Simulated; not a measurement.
Superlattices of relaxed bulk Ag (Fm-3m, 16.66 Å³/atom, gap on the mesh 0.00 eV) and Au in the same structure; m/n counts planes of the exchanged element, first for Ag. Cell and atoms are relaxed, and the formation energy counts from both relaxed end members.

Method: DFT PBEsol, scalar-relativistic, plane waves, PAW.

Cutoff 420 eV, Gaussian smearing of 0.10 eV, energies at zero smearing, symmetry of each start kept, no spin polarisation.

| start | atoms | k mesh | formation energy (meV/atom) | volume (Å³/atom) |
| --- | --- | --- | --- | --- |
| 1/3 along [110] | 4 | 12×10×6 | -33.4 | 16.89 |
| 2/4 along [001] | 6 | 12×12×4 | -17.5 | 16.87 |
| 4/5 along [111] | 9 | 12×12×2 | -7.3 | 16.86 |
| 3/1 along [110] | 4 | 12×10×6 | -33.9 | 16.71 |

Zero in every row: gap on the mesh (eV).

Spin-orbit coupling is left out, which matters for the bands of heavy elements.

Small energy differences in metals hang on the k mesh (about 10 mJ/m² or 1 to 2 meV/atom on the mesh of the relaxation).

Time and hardware: 8 timed runs behind this needed 0.79 to 37 s of wall time each (median 11 s), on 2 to 4 threads of AMD EPYC 9R45 (Zen 5) or Arm Neoverse V1 (where recorded). Some hosts were shared, so the times are rough. The program was a development build.
